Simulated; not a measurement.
## RbH under changes of volume

One of the cells (27.503 Å³/atom); the others are scaled copies at fixed shape and fractional positions:

```xyz
2
Lattice="0.0000 3.0185 3.0185 3.0185 0.0000 3.0185 3.0185 3.0185 0.0000" Properties=species:S:1:pos:R:3 pbc="T T T"
Rb    0.0000    0.0000    0.0000
H     3.0185    3.0185    3.0185
```

| Quantity | Value |
| --- | --- |
| Program | unnamed code |
| Functional | LDA |
| Potentials or basis | all-electron LAPW, scalar-relativistic |
| Cutoff | 108 eV (chosen from the basis error) |
| Basis error allowed | 0.001 eV/atom |
| k mesh | 8 × 8 × 8 |
| Occupations | fermi-dirac, width 0.05 eV |
| Spin | no spin polarisation |

```tsv
volume (Å³/atom)	energy over the lowest point (meV/atom)	pressure (GPa)	gap on the mesh (eV)
25.852	0.00	-0.9	2.49
26.402	3.32	-1.1	2.51
26.953	7.38	-1.3	2.52
27.503	12.12	-1.5	2.53
28.053	17.45	-1.6	2.55
28.603	23.32	-1.8	2.56
29.153	?	?	?
```

**Question.** What does the run at 29.153 Å³/atom give?

**Answer.** Energy over the lowest point 29.66 meV/atom; pressure -1.9 GPa; gap on the mesh 2.56 eV.

Worked out: A Birch-Murnaghan fit of order 3 (a polynomial in V^(-2/3)) to the other rows has no minimum within the range. It gives 29.67 meV/atom at 29.153 Å³/atom, against the run's 29.66, and -dE/dV = -1.9 GPa, against -1.9. A straight line through the other rows of the gap, of slope 0.678 eV per unit of ln V (its deformation potential), extrapolates to 2.57 eV, against the run's 2.56.

Energies are extrapolated to zero smearing.

A mesh can miss the band edges. Spin-orbit coupling on Rb is left out.

Cost: 7 timed runs behind this (LDA single point; inputs of 2 atoms) needed 3.1 s of wall time each, on one thread of Arm Neoverse N1. Launch command: `dft run input.yaml --threads 1 --pin off --max-ram 3072MiB --backend cpu --events-out ev --progress --plain --runs-dir out`. The hosts were shared with other jobs. The program was a development build.
